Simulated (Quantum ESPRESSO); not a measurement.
# ZrSeS (P3m1) in Quantum ESPRESSO: reference runs

How does ZrSeS come out in PBEsol? The cell is run as given and disturbed.

All numbers are computed with Quantum ESPRESSO 7.5; they aren't measurements. Logs are shortened: lines on timing, memory, paths and dates and some standing lists are left out, and cuts for length are marked.

## 1. Starting point

Symmetry: P3m1, No. 156, trigonal system. The conventional cell has a = 3.750 Å, b = 3.750 Å, c = 6.235 Å, α = 90.00°, β = 90.00°, γ = 120.00°. Around Zr (site symmetry 3m) lie 3 S at 2.57 Å and 3 Se at 2.70 Å. Around Se (site symmetry 3m) lie 3 Zr at 2.70 Å. S (site symmetry 3m) has 3 Zr at 2.57 Å as nearest neighbours.

The cell comes from a database or a generator and needn't be the stable form of this composition.

## 2. Single point, PBEsol

pw.in reads:

```
&CONTROL
  calculation = 'scf'
  prefix = 'pwscf'
  outdir = './tmp'
  pseudo_dir = './pseudo'
  tprnfor = .true.
  tstress = .true.
  disk_io = 'low'
/
&SYSTEM
  ibrav = 0
  celldm(1) = 8
  nat = 3
  ntyp = 3
  ecutwfc = 45
  ecutrho = 360
  nbnd = 19
  occupations = 'smearing'
  smearing = 'fd'
  degauss = 0.00367493
/
&ELECTRONS
  conv_thr = 6d-10
  electron_maxstep = 120
  mixing_beta = 0.5
/
ATOMIC_SPECIES
Zr    91.2240 zr_pbesol_v1.uspp.F.UPF
Se    78.9710 se_pbesol_v1.uspp.F.UPF
S     32.0600 s_pbesol_v1.4.uspp.F.UPF
CELL_PARAMETERS alat
  0.8858147508613   0.0000000000000   0.0000000000000
 -0.4429073754188   0.7671380772800   0.0000000000000
  0.0000000000000   0.0000000000000   1.4727629907665
ATOMIC_POSITIONS crystal
Zr     0.0000000000    0.0000000000    0.0125095500
Se     0.6666666667    0.3333333333    0.7533784300
S      0.3333333333    0.6666666667    0.2341120300
K_POINTS automatic
8 8 5 0 0 0
```

pp_density.in reads:

```
&INPUTPP
  prefix = 'pwscf'
  outdir = './tmp'
  filplot = 'density.dat'
  plot_num = 0
/
&PLOT
  nfile = 1
  filepp(1) = 'density.dat'
  iflag = 3
  output_format = 6
  fileout = 'density.cube'
/
```

pp_potential.in reads:

```
&INPUTPP
  prefix = 'pwscf'
  outdir = './tmp'
  filplot = 'potential.dat'
  plot_num = 11
/
&PLOT
  nfile = 1
  filepp(1) = 'potential.dat'
  iflag = 3
  output_format = 6
  fileout = 'potential.cube'
/
```

Potentials or basis: GBRV 1.5 PBEsol.

Command:

```console
OMP_NUM_THREADS=1 mpirun -n 2 pw.x -nk 2 -in pw.in > pw.out
OMP_NUM_THREADS=1 mpirun -n 1 pp.x -in pp_density.in > pp_density.out
OMP_NUM_THREADS=1 mpirun -n 1 pp.x -in pp_potential.in > pp_potential.out
```

pw.out:

```text
This program is part of the open-source Quantum ESPRESSO suite
     for quantum simulation of materials; please cite
[... 6 lines left out ...]
     using ibrav=0 with symmetry is DISCOURAGED, use correct ibrav instead

     K-points division:     npool     =       2
     Subspace diagonalization in iterative solution of the eigenvalue problem:
     a serial algorithm will be used

     G-vector sticks info
     --------------------
     sticks:   dense  smooth     PW     G-vecs:    dense   smooth      PW
     Sum        1261     625    187                59135    20871    3369

     Using Slab Decomposition

     bravais-lattice index     =            0
     lattice parameter (alat)  =       8.0000  a.u.
     unit-cell volume          =     512.4120 (a.u.)^3
     number of atoms/cell      =            3
     number of atomic types    =            3
     number of electrons       =        24.00
     number of Kohn-Sham states=           19
     kinetic-energy cutoff     =      45.0000  Ry
     charge density cutoff     =     360.0000  Ry
     scf convergence threshold =      6.0E-10
     mixing beta               =       0.5000
     number of iterations used =            8  plain     mixing
     Exchange-correlation= SLA  PW   PSX  PSC
                           (   1   4  10   8   0   0   0)

     celldm(1)=   8.000000  celldm(2)=   0.000000  celldm(3)=   0.000000
     celldm(4)=   0.000000  celldm(5)=   0.000000  celldm(6)=   0.000000

     crystal axes: (cart. coord. in units of alat)
               a(1) = (   0.885815   0.000000   0.000000 )
               a(2) = (  -0.442907   0.767138   0.000000 )
               a(3) = (   0.000000   0.000000   1.472763 )

     reciprocal axes: (cart. coord. in units 2 pi/alat)
               b(1) = (  1.128904  0.651773 -0.000000 )
               b(2) = (  0.000000  1.303546  0.000000 )
               b(3) = (  0.000000 -0.000000  0.678996 )

     PseudoPot. # 1 for Zr read from file:
     zr_pbesol_v1.uspp.F.UPF
     Pseudo is Ultrasoft + core correction, Zval = 12.0
     Generated by new atomic code, or converted to UPF format
     Using radial grid of  887 points,  6 beta functions with:
                l(1) =   0
                l(2) =   0
                l(3) =   1
                l(4) =   1
                l(5) =   2
                l(6) =   2
     Q(r) pseudized with  6 coefficients,  rinner =    1.200   1.200   1.200
                                                       1.200   1.200

     PseudoPot. # 2 for Se read from file:
     se_pbesol_v1.uspp.F.UPF
     Pseudo is Ultrasoft + core correction, Zval =  6.0
     Generated by new atomic code, or converted to UPF format
     Using radial grid of  877 points,  6 beta functions with:
                l(1) =   0
                l(2) =   0
                l(3) =   1
                l(4) =   1
                l(5) =   2
                l(6) =   2
     Q(r) pseudized with  8 coefficients,  rinner =    1.300   1.300   1.300
                                                       1.300   1.300

     PseudoPot. # 3 for S  read from file:
     s_pbesol_v1.4.uspp.F.UPF
     Pseudo is Ultrasoft + core correction, Zval =  6.0
     Generated by new atomic code, or converted to UPF format
     Using radial grid of  907 points,  6 beta functions with:
                l(1) =   0
                l(2) =   0
                l(3) =   1
                l(4) =   1
                l(5) =   2
                l(6) =   2
     Q(r) pseudized with  8 coefficients,  rinner =    1.300   1.300   1.300
                                                       1.300   1.300

     atomic species   valence    mass     pseudopotential
     Zr               12.00    91.22400     Zr( 1.00)
     Se                6.00    78.97100     Se( 1.00)
     S                 6.00    32.06000     S ( 1.00)

      6 Sym. Ops. (no inversion) found

   Cartesian axes

     site n.     atom                  positions (alat units)
         1        Zr     tau(   1) = (   0.0000000   0.0000000   0.0184236  )
         2        Se     tau(   2) = (   0.4429074   0.2557127   1.1095479  )
         3        S      tau(   3) = (  -0.0000000   0.5114254   0.3447915  )

     number of k points=    40  Fermi-Dirac smearing, width (Ry)=  0.0037
                       cart. coord. in units 2pi/alat
        k(    1) = (   0.0000000   0.0000000   0.0000000), wk =   0.0062500
        k(    2) = (   0.0000000   0.0000000   0.1357992), wk =   0.0125000
        k(    3) = (   0.0000000   0.0000000   0.2715984), wk =   0.0125000
        k(    4) = (   0.0000000   0.1629433   0.0000000), wk =   0.0375000
        k(    5) = (   0.0000000   0.1629433   0.1357992), wk =   0.0375000
        k(    6) = (   0.0000000   0.1629433   0.2715984), wk =   0.0375000
[... 32 lines left out ...]
        k(   39) = (  -0.1411130  -0.5703015   0.1357992), wk =   0.0750000
        k(   40) = (  -0.1411130  -0.5703015   0.2715984), wk =   0.0750000

     Dense  grid:    59135 G-vectors     FFT dimensions: (  45,  45,  72)

     Smooth grid:    20871 G-vectors     FFT dimensions: (  32,  32,  54)

     Initial potential from superposition of free atoms

     starting charge      23.9979, renormalised to      24.0000

     negative rho (up, down):  6.137E-02 0.000E+00
     Starting wfcs are   21 randomized atomic wfcs

     Self-consistent Calculation

     iteration #  1     ecut=    45.00 Ry     beta= 0.50
     Davidson diagonalization with overlap
     ethr =  1.00E-02,  avg # of iterations =  4.0

     Threshold (ethr) on eigenvalues was too large:
     Diagonalizing with lowered threshold

     Davidson diagonalization with overlap
     ethr =  6.12E-04,  avg # of iterations =  1.3

     negative rho (up, down):  6.231E-02 0.000E+00
[... 85 lines left out ...]
     iteration # 11     ecut=    45.00 Ry     beta= 0.50
     Davidson diagonalization with overlap
     ethr =  5.93E-12,  avg # of iterations =  2.0

     negative rho (up, down):  6.349E-02 0.000E+00

     End of self-consistent calculation

          k = 0.0000 0.0000 0.0000 (  2587 PWs)   bands (ev):

   -42.6157 -20.6942 -20.5713 -20.5713  -6.3273  -5.0681   2.1129   3.6918
     3.6918   6.3706   6.5870   6.5870   7.8061   7.8061   8.5045  11.2041
    11.2041  11.4089  12.0010
[... 207 lines left out ...]
   -42.6035 -20.7531 -20.6530 -20.6107  -5.4241  -5.1481   2.3662   3.1616
     3.9102   4.3125   5.2781   5.5208   7.3708   9.2777   9.4558  11.3956
    11.7062  12.4733  13.6231

          k =-0.1411-0.4074 0.1358 (  2617 PWs)   bands (ev):

   -42.6050 -20.7200 -20.6586 -20.6171  -5.4774  -5.2176   2.8821   3.2439
     3.7094   4.1686   4.9440   5.4861   8.0299   8.7557   9.5291  10.8754
    11.6902  13.6465  14.9224

          k =-0.1411-0.4074 0.2716 (  2610 PWs)   bands (ev):

   -42.6050 -20.7200 -20.6587 -20.6171  -5.4142  -5.2822   2.7186   3.1212
     3.8829   4.3749   4.9932   5.5149   7.9681   8.7408   9.5560  10.9171
    11.2620  13.6805  14.4395

          k =-0.1411-0.5703 0.1358 (  2607 PWs)   bands (ev):

   -42.6014 -20.7662 -20.6464 -20.6347  -5.3238  -5.0791   2.3164   3.3303
     3.9279   4.2058   4.7690   5.0399   7.8757   9.1782   9.5280  11.1535
    12.0173  13.0978  14.2331

          k =-0.1411-0.5703 0.2716 (  2604 PWs)   bands (ev):

   -42.6014 -20.7662 -20.6465 -20.6347  -5.3610  -5.0355   2.2599   3.1472
     3.8947   4.2775   4.9606   5.2848   7.7364   9.1869   9.5066  11.1003
    12.1245  12.7497  13.6765

     the Fermi energy is     6.8943 ev

!    total energy              =    -166.76586401 Ry
     estimated scf accuracy    <          3.7E-11 Ry
     smearing contrib. (-TS)   =      -0.00000391 Ry
     internal energy E=F+TS    =    -166.76586010 Ry

     The total energy is F=E-TS. E is the sum of the following terms:
     one-electron contribution =     -55.62756642 Ry
     hartree contribution      =      35.49030283 Ry
     xc contribution           =     -55.39763939 Ry
     ewald contribution        =     -91.23095711 Ry

     convergence has been achieved in  11 iterations

     negative rho (up, down):  6.349E-02 0.000E+00

     Forces acting on atoms (cartesian axes, Ry/au):

     atom    1 type  1   force =     0.00000000   -0.00000000    0.00374452
     atom    2 type  2   force =     0.00000000    0.00000000    0.00340168
     atom    3 type  3   force =     0.00000000    0.00000000   -0.00714620

     Total force =     0.008756     Total SCF correction =     0.000010

     Computing stress (Cartesian axis) and pressure

     negative rho (up, down):  6.349E-02 0.000E+00
          total   stress  (Ry/bohr**3)                   (kbar)     P=      -24.90
  -0.00020788   0.00000000   0.00000000          -30.58        0.00        0.00
   0.00000000  -0.00020788   0.00000000            0.00      -30.58        0.00
   0.00000000   0.00000000  -0.00009198            0.00        0.00      -13.53

=------------------------------------------------------------------------------=
   JOB DONE.
=------------------------------------------------------------------------------=
```

Wall time 31 s (2 MPI ranks of Arm Neoverse V2, shared host); peak memory 0.36 GiB.

What came out:

```
Free energy            : -2268.9652 eV
Pressure               : -2.5 GPa
Largest force          : 0.184 eV/Å
Band gap on the k mesh : 0.65 eV, indirect (least direct gap 1.22 eV)
```

Forces in eV/Å, atoms in the order of the input:
```
Zr   0.000  0.000  0.096
Se   0.000  0.000  0.087
S    0.000  0.000 -0.184
```

Stress tensor (GPa, compression positive):
```
-3.06  0.00  0.00
 0.00 -3.06  0.00
 0.00  0.00 -1.35
```

Caveat: an odd mesh through Γ misses points on the zone boundary, where band edges often lie; this functional lacks dispersion, which binds the layers, so the pressure and a relaxed spacing across them are unreliable. PBEsol gaps usually lie below the measured ones, often by a third to a half.

## 3. Single point, PBEsol (atoms moved at random, drawn with an rms of 0.05 Å)

pw.in reads:

```
&CONTROL
  calculation = 'scf'
  prefix = 'pwscf'
  outdir = './tmp'
  pseudo_dir = './pseudo'
  tprnfor = .true.
  tstress = .true.
  disk_io = 'nowf'
/
&SYSTEM
  ibrav = 0
  nat = 3
  ntyp = 3
  ecutwfc = 45
  ecutrho = 360
  nbnd = 19
  occupations = 'smearing'
  smearing = 'fd'
  degauss = 0.00367493
/
&ELECTRONS
  conv_thr = 6d-10
  electron_maxstep = 120
  mixing_beta = 0.5
/
ATOMIC_SPECIES
Zr    91.2240 zr_pbesol_v1.uspp.F.UPF
Se    78.9710 se_pbesol_v1.uspp.F.UPF
S     32.0600 s_pbesol_v1.4.uspp.F.UPF
CELL_PARAMETERS angstrom
   3.7500238339    0.0000000000    0.0000000000
  -1.8750119169    3.2476159049    0.0000000000
   0.0000000000    0.0000000000    6.2348208942
ATOMIC_POSITIONS crystal
Zr    -0.0099910000   -0.0210950000    0.0150260000
Se     0.6634430000    0.3359560000    0.7568670000
S      0.3404700000    0.6631350000    0.2309750000
K_POINTS automatic
8 8 5 0 0 0
```

Potentials or basis: GBRV 1.5 PBEsol.

Command:

```console
OMP_NUM_THREADS=1 mpirun -n 2 pw.x -nk 2 -in pw.in > pw.out
```

pw.out:

```text
This program is part of the open-source Quantum ESPRESSO suite
     for quantum simulation of materials; please cite
         "P. Giannozzi et al., J. Phys.:Condens. Matter 21 395502 (2009);
         "P. Giannozzi et al., J. Phys.:Condens. Matter 29 465901 (2017);
         "P. Giannozzi et al., J. Chem. Phys. 152 154105 (2020);
     in publications or presentations arising from this work. More details at

     K-points division:     npool     =       2
     Subspace diagonalization in iterative solution of the eigenvalue problem:
     a serial algorithm will be used

     G-vector sticks info
     --------------------
     sticks:   dense  smooth     PW     G-vecs:    dense   smooth      PW
     Sum        1261     625    187                59135    20871    3369

     Using Slab Decomposition

     bravais-lattice index     =            0
     lattice parameter (alat)  =       7.0865  a.u.
     unit-cell volume          =     512.4120 (a.u.)^3
     number of atoms/cell      =            3
     number of atomic types    =            3
     number of electrons       =        24.00
     number of Kohn-Sham states=           19
     kinetic-energy cutoff     =      45.0000  Ry
     charge density cutoff     =     360.0000  Ry
     scf convergence threshold =      6.0E-10
     mixing beta               =       0.5000
     number of iterations used =            8  plain     mixing
     Exchange-correlation= SLA  PW   PSX  PSC
                           (   1   4  10   8   0   0   0)

     celldm(1)=   7.086518  celldm(2)=   0.000000  celldm(3)=   0.000000
     celldm(4)=   0.000000  celldm(5)=   0.000000  celldm(6)=   0.000000

     crystal axes: (cart. coord. in units of alat)
               a(1) = (   1.000000   0.000000   0.000000 )
[... 69 lines left out ...]

     Smooth grid:    20871 G-vectors     FFT dimensions: (  32,  32,  54)

     Initial potential from superposition of free atoms

     starting charge      23.9979, renormalised to      24.0000

     negative rho (up, down):  6.078E-02 0.000E+00
     Starting wfcs are   21 randomized atomic wfcs

     Self-consistent Calculation

     iteration #  1     ecut=    45.00 Ry     beta= 0.50
     Davidson diagonalization with overlap
     ethr =  1.00E-02,  avg # of iterations =  4.2

     Threshold (ethr) on eigenvalues was too large:
     Diagonalizing with lowered threshold

     Davidson diagonalization with overlap
     ethr =  6.03E-04,  avg # of iterations =  1.4

     negative rho (up, down):  6.196E-02 0.000E+00
[... 85 lines left out ...]
     iteration # 11     ecut=    45.00 Ry     beta= 0.50
     Davidson diagonalization with overlap
     ethr =  4.52E-12,  avg # of iterations =  2.1

     negative rho (up, down):  6.320E-02 0.000E+00

     End of self-consistent calculation

     Number of k-points >= 100: set verbosity='high' to print the bands.

     the Fermi energy is     6.9080 ev

!    total energy              =    -166.76512293 Ry
     estimated scf accuracy    <          1.9E-11 Ry
     smearing contrib. (-TS)   =      -0.00000183 Ry
     internal energy E=F+TS    =    -166.76512110 Ry

     The total energy is F=E-TS. E is the sum of the following terms:
     one-electron contribution =     -56.96708494 Ry
     hartree contribution      =      36.16603984 Ry
     xc contribution           =     -55.42299024 Ry
     ewald contribution        =     -90.54108576 Ry

     convergence has been achieved in  11 iterations

     negative rho (up, down):  6.320E-02 0.000E+00

     Forces acting on atoms (cartesian axes, Ry/au):

     atom    1 type  1   force =     0.00351298    0.00811733   -0.00295222
     atom    2 type  2   force =     0.00514279   -0.00526152   -0.00241988
     atom    3 type  3   force =    -0.00865577   -0.00285581    0.00537210

     Total force =     0.016090     Total SCF correction =     0.000001

     Computing stress (Cartesian axis) and pressure

     negative rho (up, down):  6.320E-02 0.000E+00
          total   stress  (Ry/bohr**3)                   (kbar)     P=      -13.85
  -0.00014156   0.00002664  -0.00007285          -20.82        3.92      -10.72
   0.00002664  -0.00014663   0.00001649            3.92      -21.57        2.43
  -0.00007285   0.00001649   0.00000569          -10.72        2.43        0.84

=------------------------------------------------------------------------------=
   JOB DONE.
=------------------------------------------------------------------------------=
```

Run time: 80 s. Hardware: 2 MPI ranks of Arm Neoverse V2, shared host; peak memory 0.44 GiB.

Results:

| Quantity | Value |
| --- | --- |
| Free energy | -2268.9551 eV |
| Pressure | -1.4 GPa |
| Largest force | 0.272 eV/Å |
| Band gap on the k mesh | 0.68 eV, indirect (least direct gap 1.24 eV) |

Forces on the atoms (eV/Å):
```
Zr   0.090  0.209 -0.076
Se   0.132 -0.135 -0.062
S   -0.223 -0.073  0.138
```

Stress tensor (GPa, compression positive):
```
-2.08  0.39 -1.07
 0.39 -2.16  0.24
-1.07  0.24  0.08
```

Caveat: an odd mesh through Γ misses points on the zone boundary, where band edges often lie.
